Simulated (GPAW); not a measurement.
The system is GaAs.

```xyz
2
Lattice="-2.4781 2.6317 1.4848 2.4781 -2.6317 1.4848 2.4781 2.6317 -1.4848" Properties=species:S:1:pos:R:3 pbc="T T T"
As    0.0000    0.0000    2.8284
Ga    0.0000    2.6317    0.3031
```

Measurements of this composition are mostly on another form, of space group No. 216.

* Program: GPAW 26.7.0
* Task: single point
* Functional: PBE
* Potentials or basis: GPAW PAW data sets (gpaw-data 1.2.1)
* Cutoff: 600 eV
* Basis: pw
* k mesh: 10 × 10 × 10
* Occupations: fermi-dirac, width 0.05 eV
* Spin: no spin polarisation

On this cell: pressure 0.0 GPa; largest force 0.007 eV/Å; band gap on the k mesh none (metal or under the smearing width).

The same run follows on a disturbed copy (atoms moved at random, drawn with an rms of 0.05 Å):

```
As Ga
1.0
    -2.47805    2.63170    1.48483
     2.47805   -2.63170    1.48483
     2.47805    2.63170   -1.48483
As Ga
1 1
Direct
  0.96374 0.95220 0.00011
  0.60108 0.09886 0.49446
```

Task: What changes?

Result: The energy (extrapolated to zero smearing) moves by +1.5 meV/atom; pressure 0.1 GPa; largest force 0.144 eV/Å; band gap on the k mesh none (metal or under the smearing width).

Forces in eV/Å, atoms in the order of the input:
```
As   0.022 -0.141 -0.016
Ga  -0.022  0.141  0.016
```

Stress tensor (GPa, compression positive):
```
 0.38  0.00  0.10
 0.00 -0.25  0.08
 0.10  0.08  0.05
```

Time and hardware: of two timed runs behind this (PBE single point; inputs of 2 atoms), the shorter took 42 s of wall time and the longer 2 min, on one thread of Arm Neoverse V2. The hosts were shared, so the times are rough.
